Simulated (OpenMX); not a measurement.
Crystal: TiSi.

```
Ti Si
1.0
     3.79895    0.00000    0.00000
     0.00000    1.80670    2.13948
     0.00000   -1.80670    2.13948
Ti Si
1 1
Cartesian
  0.0000 0.0000 0.1919
  1.8995 0.0000 2.3819
```

The cell comes from a database or a generator and needn't be the stable form of this composition.

| Quantity | Value |
| --- | --- |
| Program | OpenMX 3.8.5 |
| Task | single point |
| Functional | PBE |
| Potentials or basis | OpenMX 2013 PBE set, Ti7.0-s3p2d2, Si7.0-s2p2d1, grid cutoff 400 Ry |
| k mesh | 7 × 11 × 11 |
| Occupations | fermi-dirac, width 0.05 eV |
| Spin | no spin polarisation |

On this cell: pressure 1.0 GPa; largest force 0.050 eV/Å; band gap on the k mesh none (metal or under the smearing width).

The same run follows on a disturbed copy (atoms moved at random, drawn with an rms of 0.05 Å):

```
Ti Si
1.0
     3.79895    0.00000    0.00000
     0.00000    1.80670    2.13948
     0.00000   -1.80670    2.13948
Ti Si
1 1
Direct
  0.00184 0.04529 0.05944
  0.50296 0.55585 0.56563
```

Task: What changes?

Result: The energy (extrapolated to zero smearing) moves by -0.1 meV/atom; pressure 1.0 GPa; largest force 0.073 eV/Å; band gap on the k mesh none (metal or under the smearing width).

Forces on the atoms (eV/Å):
```
Ti   0.036  0.053  0.034
Si  -0.038 -0.051 -0.035
```

Caveats: the basis of atomic orbitals isn't converged, which shifts pressures, moduli and gaps.

Of two timed runs behind this (PBE single point; inputs of 2 atoms), the shorter needed 93 s of wall time and the longer 94 s, on one thread of Arm Neoverse V1. Launch command: `openmx TiSi.dat -nt 1 > TiSi.std`. The hosts were shared, so the times are rough.
